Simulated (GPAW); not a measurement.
Runs of GPAW 26.7.0 on GaP. The structure is hexagonal, space group P6_3mc (No. 186). Conventional cell: a = 3.842 Å, b = 3.842 Å, c = 6.333 Å, α = 90.00°, β = 90.00°, γ = 120.00°. Around Ga (site symmetry 3m) lie 4 P at 2.36 to 2.37 Å. P (site symmetry 3m) has 4 Ga at 2.36 to 2.37 Å as nearest neighbours. Measurements of this composition are mostly on another form, of space group No. 216.

| task | level | potentials or basis | spin | cell | band path | band points | spin axis theta (degrees) | spin axis phi (degrees) | optimizer | gap on the mesh (eV) | pressure (GPa) | relaxed volume (Å³/atom) | largest force (eV/Å) |
| --- | --- | --- | --- | --- | --- | --- | --- | --- | --- | --- | --- | --- | --- |
| band structure | SCAN | GPAW PAW data sets (gpaw-data 1.2.1), pw | SOC, no magnetisation | as given | GMKGALHA,LM,KH | 100 | 90 | 0 | - | 1.71 | (a) | - | 0.01 |
| relaxation of cell and atoms | WC | PAW data sets generated in the run's folder for this functional, pw | off | relaxed | - | - | - | - | FIRE | 1.25 | -0.1 | 20.58 | 0.01 |
| band structure | GLLB-SC | the program's PAW data sets (release 1.2.1) made for this functional, pw | off | as given | GMKGALHA,LM,KH | 60 | - | - | - | 2.24 | - | - | - |
| band structure | RPBE | the program's PAW data sets (release 1.2.1) made for this functional, pw | SOC, no magnetisation | as given | GMKGALHA,LM,KH | 60 | 54.7 | 45 | - | (b) | 6.7 | - | 0.02 |
| band structure | LDA | the program's PAW data sets (release 1.2.1) made for this functional, pw | SOC, no magnetisation | as given | GMKGALHA,LM,KH | 60 | 54.7 | 45 | - | 1.21 | -0.8 | - | - |
| relaxation of cell and atoms | BP86 | PAW data sets generated in the run's folder for this functional, pw | off | relaxed | - | - | - | - | BFGS | 1.25 | 0.3 | (c) | 0.03 |

Alike in all rows: k mesh 6 × 6 × 3; cutoff (eV) 600; smearing fermi-dirac 0.05 eV.

Task: Fill in the values left out.

Result: (a) 1.3; (b) 1.48; (c) 21.32.

Caveats: the data sets keep Ga 3d, Li 1s and Be 1s frozen, and some such compounds lay over 1.5 % in volume off other programs (some runs); spin-orbit coupling was added after a scalar SCF, so levels and gaps hold it while energy, forces, pressure and moments don't (some runs); this program's spin-orbit splittings come out too wide for heavy elements (some runs); an odd mesh through Γ misses points on the zone boundary, where band edges often lie (some runs); the real-space grid changes only in steps as the cell moves (some runs); the PAW data sets were made with another functional, which shifts forces and pressure a little (some runs); the GLLB-SC gap is the Kohn-Sham gap of the path plus the derivative discontinuity (some runs).

A k mesh can miss the band edges, and rows without SOC leave out spin-orbit coupling on Ga.

Runs at the PBE level aren't shown here.

Wall time of the runs with 4 atoms in the input: BP86 cell relaxation, 57 s; GLLB-SC band structure, 60 s; LDA band structure, 62 s; RPBE band structure, 64 s; WC cell relaxation, 95 s; SCAN band structure, 4.6 min. They ran on one thread of Arm Neoverse V1. Each time covers all that its run computed. The hosts were shared with other jobs.
